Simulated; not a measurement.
Relaxed (001) slab cut from Ga₂O₃ (space group C2/m (No. 12)); the slab's formula is Ga2O3, its outer planes O (top) and Ga (bottom):

```yaml
crystal:
  lattice:
    - [3.04735, 0.00000, 0.00000]
    - [-1.52368, 6.13874, 0.00000]
    - [0.00000, 0.00000, 25.75207]
  atoms:
    - { symbol: Ga, position: [0.11776, 0.23539, 0.27633] }
    - { symbol: O, position: [0.51161, 0.02308, 0.28818] }
    - { symbol: Ga, position: [0.39318, 0.78632, 0.33108] }
    - { symbol: O, position: [0.23870, 0.47730, 0.33805] }
    - { symbol: O, position: [0.90003, 0.80001, 0.37494] }
    - { symbol: Ga, position: [0.73700, 0.47398, 0.39728] }
    - { symbol: O, position: [0.58032, 0.16060, 0.40030] }
    - { symbol: Ga, position: [0.01622, 0.03240, 0.42709] }
    - { symbol: O, position: [0.25763, 0.51524, 0.44079] }
    - { symbol: O, position: [0.95925, 0.91849, 0.49032] }
    - { symbol: Ga, position: [0.22873, 0.45743, 0.51377] }
    - { symbol: O, position: [0.64403, 0.28803, 0.51678] }
    - { symbol: Ga, position: [0.48969, 0.97940, 0.53975] }
    - { symbol: O, position: [0.33642, 0.67279, 0.56242] }
    - { symbol: O, position: [0.00911, 0.01826, 0.58783] }
    - { symbol: Ga, position: [0.85454, 0.70928, 0.62439] }
    - { symbol: O, position: [0.69416, 0.38840, 0.63317] }
    - { symbol: Ga, position: [0.11184, 0.22374, 0.64525] }
    - { symbol: O, position: [0.37597, 0.75215, 0.66418] }
    - { symbol: O, position: [0.01358, 0.02720, 0.69765] }
```

Level of theory: DFT PBEsol, scalar-relativistic, plane waves, PAW. Settings: cutoff 420 eV, Γ-centred mesh 9×5×1 on the computed 20-atom cell, Gaussian smearing of 0.05 eV; no spin polarisation. The cell repeats along c with a dipole correction in the vacuum.

The potential is the smooth part; its values at the atoms depend on the PAW datasets.

Task: How does the plane-averaged electrostatic potential energy of an electron run along c, counted from the top of the valence band?

Result:
| z (Å) | V (eV) |
| --- | --- |
| 2.29 | 4.86 |
| 2.58 | 4.86 |
| 2.86 | 4.86 |
| 3.15 | 4.86 |
| 3.43 | 4.86 |
| 3.72 | 4.86 |
| 4.01 | 4.86 |
| 4.29 | 4.85 |
| 4.58 | 4.83 |
| 4.86 | 4.80 |
| 5.15 | 4.73 |
| 5.44 | 4.59 |
| 5.72 | 4.29 |
| 6.01 | 3.68 |
| 6.29 | 2.34 |
| 6.58 | 0.42 |
| 6.87 | -1.81 |
| 7.15 | -4.21 |
| 7.44 | -5.27 |
| 7.73 | -4.62 |
| 8.01 | -3.18 |
| 8.30 | -3.96 |
| 8.58 | -5.00 |
| 8.87 | -4.56 |
| 9.16 | -3.66 |
| 9.44 | -3.67 |
| 9.73 | -5.71 |
| 10.01 | -7.50 |
| 10.30 | -8.22 |
| 10.59 | -7.89 |
| 10.87 | -6.71 |
| 11.16 | -5.51 |
| 11.45 | -3.94 |
| 11.73 | -0.83 |
| 12.02 | 1.64 |
| 12.30 | 0.10 |
| 12.59 | -2.68 |
| 12.88 | -5.44 |
| 13.16 | -7.18 |
| 13.45 | -7.50 |
| 13.73 | -5.96 |
| 14.02 | -4.17 |
| 14.31 | -3.46 |
| 14.59 | -2.65 |
| 14.88 | -1.61 |
| 15.17 | -0.91 |
| 15.45 | -1.51 |
| 15.74 | -2.76 |
| 16.02 | -5.83 |
| 16.31 | -7.52 |
| 16.60 | -7.16 |
| 16.88 | -4.98 |
| 17.17 | -2.18 |
| 17.45 | 0.39 |
| 17.74 | 2.23 |
| 18.03 | 3.27 |
| 18.31 | 5.13 |
| 18.60 | 7.29 |
| 18.88 | 8.12 |
| 19.17 | 8.36 |
| 19.46 | 8.44 |
| 19.74 | 8.47 |
| 20.03 | 8.48 |
| 20.32 | 8.48 |
| 20.60 | 8.48 |
| 20.89 | 8.49 |
| 21.17 | 8.49 |
| 21.46 | 8.49 |
| 21.75 | 8.49 |
| 22.03 | 8.49 |
| 22.32 | 8.49 |
| 22.60 | 8.49 |
| 22.89 | 8.49 |

The vacuum level lies 8.49 eV (top face) and 4.86 eV (bottom face) above the top of the valence band.

Cost: 1 run of about 22 core-minutes, on Intel Xeon 6975P-C (Granite Rapids) (shared hosts).